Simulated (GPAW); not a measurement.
Runs of GPAW 26.7.0 on MgS3. It takes space group Pmm2 (No. 25, orthorhombic). Conventional cell: a = 4.231 Å, b = 4.830 Å, c = 3.664 Å, α = 90.00°, β = 90.00°, γ = 90.00°. S (site symmetry mm2) is surrounded by 2 S at 2.44 Å and 2 Mg at 2.69 Å. S (site symmetry mm2) has 2 S at 2.25 Å and 2 Mg at 2.56 Å as nearest neighbours. Around S (site symmetry mm2) lie 4 S at 2.25 to 2.44 Å. Around Mg (site symmetry mm2) lie 6 S at 2.56 to 2.91 Å. The cell comes from a database or a generator and needn't be the stable form of this composition.

```csv
task,level,potentials or basis,cell,k mesh,cutoff (eV),maxiter,band path,band points,optimizer,fmax,mesh quality,gap on the mesh (eV),pressure (GPa),relaxed volume (Å³/atom),largest force (eV/Å)
band structure,PBEsol,"PAW data sets generated in the run's folder for this functional, pw",as given,5 × 5 × 6,800,150,"GXSYGZURTZ,YT,UX,SR",60,-,-,not flagged,-,-1.0,-,(b)
band structure,r2SCAN,"GPAW PAW data sets (gpaw-data 1.2.1), pw",as given,5 × 5 × 6,800,150,"GXSYGZURTZ,YT,UX,SR",60,-,-,not flagged,-,0.7,-,0.38
relaxation of cell and atoms,PBEsol+D3(BJ),"PAW data sets generated in the run's folder for this functional, pw",relaxed,4 × 4 × 5,800,150,-,-,BFGS,0.02 eV/Å,coarse,none,-0.1,(a),0.02
single point,LDA,"the program's PAW data sets (release 1.2.1) made for this functional, pw",as given,5 × 5 × 6,600,120,-,-,-,-,not flagged,none,-2.7,-,0.35
relaxation of cell and atoms,PBEsol,"PAW data sets generated in the run's folder for this functional, pw",relaxed,4 × 4 × 5,800,150,-,-,BFGS,0.02 eV/Å,coarse,none,0.1,18.07,0.02
band structure,LDA,"the program's PAW data sets (release 1.2.1) made for this functional, pw",as given,5 × 5 × 6,800,150,"GXSYGZURTZ,YT,UX,SR",60,-,-,not flagged,-,-2.7,-,0.35
relaxation of cell and atoms,PBEsol+D4,"PAW data sets generated in the run's folder for this functional, pw",relaxed,4 × 4 × 5,800,150,-,-,BFGS,0.02 eV/Å,coarse,none,0.0,17.67,0.02
```

Alike in all rows: no spin polarisation; smearing fermi-dirac 0.05 eV.

Fill in the values left out.

(a) 17.40; (b) 0.34.

Caveats: some runs use coarse meshes; the real-space grid changes only in steps as the cell moves (some runs); pairwise dispersion overbinds metals, which lowers pressure and volume (some runs); the PAW data sets were made with another functional, which shifts forces and pressure a little (some runs); the cutoff is short for stress and forces, so pressures can be off by a GPa or more (some runs).

A k mesh can miss the band edges.

A gap of «none» marks a metal or a gap under the smearing width.

Not every run made on this cell is shown here.

Wall times with 4 atoms in the input: LDA single point, 42 s; LDA band structure, 2.4 min; PBEsol band structure, 2.5 min; PBEsol+D4 cell relaxation, 5.9 min; r2SCAN band structure, 6.4 min; PBEsol+D3(BJ) cell relaxation, 6.9 min; PBEsol cell relaxation, 8 min. They ran on one thread of Arm Neoverse V1 or Arm Neoverse V2. Each time covers all that its run computed. The hosts were shared, so the times are rough.
